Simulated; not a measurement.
# Strain and the gap of ZnCl2 (R-3m)

ZnCl2 (started from an entry of an open crystallographic database), relaxed with r2SCAN+rVV10 in a PAW code. It is trigonal, R-3m (No. 166); conventional cell a = 3.535 Å, c = 17.427 Å, 20.95 Å³ an atom. Around Zn lie 6 Cl at 2.45 Å; around Cl lie 3 Zn at 2.45 Å.

The axes x, y and z are those of this cell:
```
CELL_PARAMETERS angstrom
1.76727 1.02033 5.80912
-1.76727 1.02033 5.80912
0.00000 -2.04067 5.80912
ATOMIC_POSITIONS crystal
Zn 0.00000 0.00000 0.00000
Cl 0.25512 0.25512 0.25512
Cl 0.74488 0.74488 0.74488
```

Unstrained: With PBE the valence top lies at k = (0.328, 0.458, 0.458) and the conduction bottom at Γ, 4.303 eV higher; the smallest vertical gap, at Γ, is 4.392 eV. The r2SCAN gap is indirect, 4.993 eV (k = (0.328, 0.458, 0.458) to F), below the direct gap of 5.059 eV at F. The lowest empty level at Γ lies only 36 meV higher, so the place of the conduction bottom isn't settled. HSE06 gives an indirect gap of 5.849 eV, from k = (0.328, 0.458, 0.458) to Γ; the least direct gap is 5.971 eV at Γ. Meshes: PBE 8×8×8, r2SCAN 8×8×8, HSE06 6×6×6. Strains are changes of length per length, and xy shears are angles. After each strain the atoms were relaxed again with r2SCAN+rVV10 in this cell and within any symmetry left, so distortions that break it or need a larger cell weren't tested; points keep the names that they have in the unstrained zone. (Simulation; spin polarisation is off.)

Changes of the least gap in eV (an overlap counts as a negative gap):
```json
{"strain": "xy shear, engineering strain (angle) -4.56 %", "volume change (%)": "-0.1", "space group": "P-1", "PBE": "-0.087", "r2SCAN": "-0.197", "HSE06": "-0.096"}
{"strain": "biaxial -0.92 % in x and y, z held", "volume change (%)": "-1.8", "space group": "R-3m", "PBE": "+0.053", "r2SCAN": "-0.031", "HSE06": "+0.063"}
{"strain": "epitaxial +4.59 % in the xy plane, free normal strain -3.22 %", "volume change (%)": "+5.9", "space group": "R-3m", "PBE": "-0.540", "r2SCAN": "-0.545", "HSE06": "-0.599"}
{"strain": "uniaxial +5.68 % along z", "volume change (%)": "+5.7", "space group": "R-3m", "PBE": "+0.013", "r2SCAN": "+0.043", "HSE06": "+0.007"}
```

Xy shear, engineering strain (angle) -4.56 %. HSE06: the gap goes from 5.849 to 5.753 eV (-0.096 eV); the edges go from (0.328, 0.458, 0.458) → Γ to (0.458, 0.297, 0.458) → Γ. Stress change with PBE, compression positive: xx +0.09, yy +0.21, zz +0.04, xy +1.12, xz -0.06 GPa.

Biaxial -0.92 % in x and y, z held. HSE06: the gap goes from 5.849 to 5.912 eV (+0.063 eV); the edges go from (0.328, 0.458, 0.458) → Γ to (0.370, 0.469, 0.469) → Γ. Stress change with PBE, compression positive: xx +1.16, yy +1.16, zz +0.31 GPa.

Epitaxial +4.59 % in the xy plane, free normal strain -3.22 %. HSE06: the gap goes from 5.849 to 5.251 eV (-0.599 eV). Stress change with PBE, compression positive: xx -4.34, yy -4.34, zz -0.35 GPa.

Uniaxial +5.68 % along z, other directions held. HSE06: the gap goes from 5.849 to 5.856 eV (+0.007 eV); the edges go from (0.328, 0.458, 0.458) → Γ to (0.370, 0.469, 0.469) → Γ. Stress change with PBE, compression positive: xx -0.51, yy -0.51, zz -1.18 GPa.

Where an edge lies off the special points, it is a point of the mesh or the k point where a search put PBE's edge or least direct gap, reused for the other functionals, whose own edges may lie a little apart.

Coordinates of k points refer to the reciprocal vectors of the primitive cell of the runs.

Wall times with 3 atoms in the input: PBE single point (5 runs), 1.3 to 4.8 s each; r2SCAN single point (5 runs), 3.6 to 11 s each; HSE06 single point (5 runs), 71 s to 1.9 min each. They ran on 4 threads of Arm Neoverse V1. Launch command: `dft run input.yaml --threads 4 --pin off --max-ram 4608MiB --backend cpu --events-out ev --progress --plain --runs-dir out`. Each time covers all that its run computed. The hosts were shared, and the program was a development build.
